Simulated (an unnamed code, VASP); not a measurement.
This is a calculation of Cu3Au (Auricupride) for the unnamed code.

Contents of input.yaml:

```yaml
crystal:
  lattice:
    - [3.74, 0.0, 0.0]
    - [0.0, 3.74, 0.0]
    - [0.0, 0.0, 3.74]
  atoms:
    - { symbol: Au, position: [0.0, 0.0, 0.0] }
    - { symbol: Cu, position: [0.5, 0.5, 0.0] }
    - { symbol: Cu, position: [0.5, 0.0, 0.5] }
    - { symbol: Cu, position: [0.0, 0.5, 0.5] }
hamiltonian:
  xc: blyp
  pseudopotentials: { kind: paw }
kpoints:
  mp_grid: { grid: [7, 7, 7] }
  band_path:
    path:
      - [[0.0, 0.0, 0.0], [0.0, 0.5, 0.0], [0.5, 0.5, 0.0], [0.0, 0.0, 0.0], [0.5, 0.5, 0.5], [0.0, 0.5, 0.0]]
      - [[0.5, 0.5, 0.0], [0.5, 0.5, 0.5]]
    npoints: 14
scf:
  occupations: { method: fermi_dirac, width: 0.05 }
  n_extra_bands: 10
output:
  forces: true
  stress: true
  eigenvalues: true
  fatbands: false
```

Potentials or basis: unnamed-code PAW.

Launch:

```sh
$ dft run input.yaml --threads 2 --pin off --max-ram 5632MiB --backend cpu --events-out ev --progress --plain --runs-dir out
```

**Question.** Set up the same calculation for VASP 6.6.1. Potentials there: VASP PAW PBE potentials, release 64 (Au, Cu).

**Answer.** As run (the cutoff follows the program's own potentials):

Contents of INCAR:

```
PREC = Accurate ; ENCUT = 520
EDIFF = 1E-7 ; ISMEAR = -1
SIGMA = 0.05 ; LREAL = F
LASPH = T ; NELM = 100
ALGO = Normal ; ISIF = 2
LWAVE = F ; LCHARG = F
LMAXMIX = 4 ; GGA = B5
ALDAX = 1.0 ; AGGAX = 1.0
AGGAC = 1.0 ; ALDAC = 0.0
```

File KPOINTS:

```
Automatic mesh
0
Gamma
  7 7 7
```

The input POSCAR:

```
Cu3Au
1.0
    3.7400000000      0.0000000000      0.0000000000
    0.0000000000      3.7400000000      0.0000000000
    0.0000000000      0.0000000000      3.7400000000
Au Cu
1 3
Direct
    0.0000000000      0.0000000000      0.0000000000
    0.5000000000      0.5000000000      0.0000000000
    0.5000000000      0.0000000000      0.5000000000
    0.0000000000      0.5000000000      0.5000000000
```

Contents of KPOINTS_OPT:

```
path GXMGRX,MR
15
line-mode
reciprocal
 0.0000000000  0.0000000000  0.0000000000  G
 0.0000000000  0.5000000000  0.0000000000  X

 0.0000000000  0.5000000000  0.0000000000  X
 0.5000000000  0.5000000000  0.0000000000  M

 0.5000000000  0.5000000000  0.0000000000  M
 0.0000000000  0.0000000000  0.0000000000  G

 0.0000000000  0.0000000000  0.0000000000  G
 0.5000000000  0.5000000000  0.5000000000  R

 0.5000000000  0.5000000000  0.5000000000  R
 0.0000000000  0.5000000000  0.0000000000  X

 0.5000000000  0.5000000000  0.0000000000  M
 0.5000000000  0.5000000000  0.5000000000  R
```

Potentials or basis: VASP PAW PBE potentials, release 64 (Au, Cu).

Launch:

```sh
$ cat potpaw_PBE.64/Au/POTCAR potpaw_PBE.64/Cu/POTCAR > POTCAR
$ mpirun -np 1 vasp_std > vasp.out
```

Both were run:

|  | VASP | unnamed code | unnamed code less VASP |
| --- | --- | --- | --- |
| gap on the k mesh at the Fermi level (eV) | none | none | - |
| pressure (GPa) | 14.9 | 14.2 | -0.69 |

A gap of «none» marks a metal or a gap that the smearing closes. The two sets of potentials don't hold the same shells in valence.

Caveats: spin-orbit coupling is left out, which moves the levels of the heavy elements; the PAW data sets were made with another functional, which shifts forces and pressure a little (VASP); the PAW data sets come from PBE, with cores solved anew for the run's functional, which leaves a small shift of forces and pressure (unnamed code).

Cost of the runs:

- unnamed code: 3.1 s of wall time on 2 threads of an Intel Xeon 6975P-C (Granite Rapids), started by `dft run input.yaml --threads 2 --pin off --max-ram 5632MiB --backend cpu --events-out ev --progress --plain --runs-dir out`.

Each run was timed once on a host shared with other jobs, which can slow it. A time includes anything else that the run computed. The unnamed code was a development build. These times show the scale of the cost.
